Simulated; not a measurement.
How CdAg stores the work of compression

All numbers below come from an electronic-structure code, DFT r2SCAN, scalar-relativistic, plane waves, PAW. (500 eV cutoff, 12×12×12 k-mesh, Gaussian smearing of 0.10 eV, no spin polarisation)

The relaxed crystal:

```
Cd Ag
1.0
     3.34644    0.00000    0.00000
     0.00000    3.34644    0.00000
     0.00000    0.00000    3.34644
Cd Ag
1 1
Cartesian
  1.6732 1.6732 1.6732
  0.0000 0.0000 0.0000
```

Cell and atoms were relaxed at each target pressure within the start's symmetry (Pm-3m), at zero temperature; other phases can be more stable under pressure. H = E + PV with P the target; E is the free energy at the smearing used, whose derivative the pressure is, per atom and counted from zero pressure. The mesh named is that at zero pressure; some other pressures ran on another.

| P (GPa) | V (Å³/atom) | E − E0 (meV) | H − H0 (meV) |
| --- | --- | --- | --- |
| 0 | 18.738 | 0.0 | 0.0 |
| 1 | 18.523 | 0.6 | 116.3 |
| 4 | 17.978 | 9.0 | 457.8 |
| 12 | 16.893 | 61.4 | 1326.7 |
| 25 | 15.698 | 192.0 | 2641.5 |
| 50 | 14.281 | 514.2 | 4970.9 |
| 90 | 12.924 | 1092.5 | 8352.3 |

Problem. Thermodynamics gives dH/dP = V along a relaxed path. Integrate V over P by the trapezoid rule and compare with the computed enthalpies.

Solution. With 1 eV/Å³ = 160.22 GPa, each step adds the mean volume times ΔP / 160.22:
| P (GPa) | ∫V dP (meV) | H − H0 (meV) | difference (meV) |
| --- | --- | --- | --- |
| 1 | 116.3 | 116.3 | 0.0 |
| 4 | 458.0 | 457.8 | 0.2 |
| 12 | 1328.6 | 1326.7 | 1.9 |
| 25 | 2650.8 | 2641.5 | 9.3 |
| 50 | 4989.7 | 4970.9 | 18.9 |
| 90 | 8385.7 | 8352.3 | 33.4 |

V(P) curves upward, so the trapezoid rule runs high; integrating a smooth curve through the same points (P as a polynomial of degree 4 in ln V) puts that excess at about 29.2 meV at 90 GPa, against the 33.4 meV found. What is left comes from the shape of V(P) between points this far apart, and from the mesh, the smearing and the stress tolerance.

Problem. At 90 GPa, how much of the enthalpy change is stored energy and how much is the PV term?

Solution. E rises by 1093 meV/atom and PV is 90 × 12.924 / 160.22 = 7260 meV/atom, so PV makes 87 % of ΔH. So between rival structures at high pressure a small difference in volume can outweigh the difference in energy: 1 % of this volume is worth 72.6 meV/atom at this pressure.

Problem. What bulk modulus do the lowest pressures give?

Solution. From the pressures that the runs reached, -1.00 GPa (18.955 Å³) and 1.00 GPa (18.523 Å³), B = −ΔP/Δln V = 2.00 / 0.0230 = 87 GPa, a mean over that range.

Time and hardware: 8 of the runs behind this (inputs of 2 atoms) took 35 to 55 s of wall time each (median 43 s), on one thread of Arm Neoverse V1 or Arm Neoverse V2. Among them: r2SCAN cell relaxation, 35 s. Launch command: `dft run input.yaml --threads 1 --pin off --max-ram 2560MiB --backend cpu --events-out ev --progress --plain --runs-dir out`. The hosts were shared with other jobs. The program was a development build.
